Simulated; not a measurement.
**TaRu under changes of volume**

One of the cells (16.185 Å³/atom); the others are scaled copies at fixed shape and fractional positions:

```xyz
2
Lattice="3.1870 0.0000 0.0000 0.0000 3.1870 0.0000 0.0000 0.0000 3.1870" Properties=species:S:1:pos:R:3 pbc="T T T"
Ta    1.5935    1.5935    1.5935
Ru    0.0000    0.0000    0.0000
```

* Program: an electronic-structure code
* Functional: PBEsol
* Potentials or basis: built-in PAW
* Cutoff: 420 eV (not typed: the program's choice for these potentials)
* k mesh: 8 × 8 × 8
* Occupations: fermi-dirac, width 0.05 eV
* Spin: no spin polarisation

```tsv
volume (Å³/atom)	energy over the lowest point (meV/atom)	pressure (GPa)
15.214	?	?
15.538	0.00	-0.6
15.861	6.95	-6.0
16.185	24.05	-10.7
16.509	50.24	-15.0
16.833	84.51	-18.8
17.156	126.02	-22.1
```

Task: What does the run at 15.214 Å³/atom give?

Result: Energy over the lowest point 4.42 meV/atom; pressure 5.3 GPa.

Worked out: A Birch-Murnaghan fit of order 3 (a polynomial in V^(-2/3)) to the other rows has its minimum at 15.49 Å³/atom, just outside them, with B0 = V·E''(V) = 271 GPa and B' = 4.2. It gives 4.28 meV/atom at 15.214 Å³/atom, against the run's 4.42, and -dE/dV = 5.1 GPa, against 5.3.

Energies are extrapolated to zero smearing.

Caveats: the PAW data sets come from PBE, with cores solved anew for the run's functional, which leaves a small shift of forces and pressure.

Cost: 7 timed runs behind this (PBEsol single point; inputs of 2 atoms) took 5.1 to 6.5 s of wall time each (median 5.7 s), on 2 threads of Intel Xeon at 2.5 GHz (Skylake/Cascade Lake). Launch command: `dft run input.yaml --threads 2 --pin off --max-ram 5632MiB --backend cpu --events-out ev --progress --plain --runs-dir out`. The hosts were shared, so the times are rough. The program was a development build.
